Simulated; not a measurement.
# Notes on ScF$_{3}$

```
CELL_PARAMETERS angstrom
3.94827 6.83861 0.00000
-3.94827 6.83861 0.00000
0.00000 0.00000 4.05264
ATOMIC_POSITIONS crystal
F 0.21274 0.21276 0.00000
F 0.78724 0.42550 0.00000
F 0.57450 0.21274 0.00000
F 0.78726 0.78724 0.00000
F 0.21276 0.57450 0.00000
F 0.42550 0.78726 0.00000
F 0.50000 0.50000 0.50000
F 0.50000 0.00000 0.50000
F 0.00000 0.50000 0.50000
Sc 0.50000 0.50000 0.00000
Sc 0.50000 0.00000 0.00000
Sc 0.00000 0.50000 0.00000
```

The numbers come from plane-wave PAW DFT: PBEsol, no spin polarisation, 420 eV, 4×4×6 Γ-centred k points, fermi-dirac occupations (width 0.1068 eV). Nothing was relaxed.

Question: Metal or insulator? Give the gap.

Answer: The gap is 6.11 eV, indirect (the least direct gap found is 6.44 eV).

Question: What is the character of the valence top and the conduction bottom?

Answer: Within 0.7 eV of the edges, the states project mainly on F p (99 %) below the gap and on Sc d (93 %) above it.

Question: What does the stress say?

Answer: The pressure is -2.7 GPa (compression positive), so with the atoms held at these fractions the cell would first shrink.

Question: Which element gives electrons and which takes them?

Answer: Bader charges in e: Sc +2.21, F -0.74. In the mean Sc gives up most and F takes most.

Origin: a database entry at a rescaled volume. Caveats: the exchange-correlation potential is rough where the density is thin.

The run behind this (12 atoms in its input) took 90 s on one thread (processor not recorded). The program was a development build.
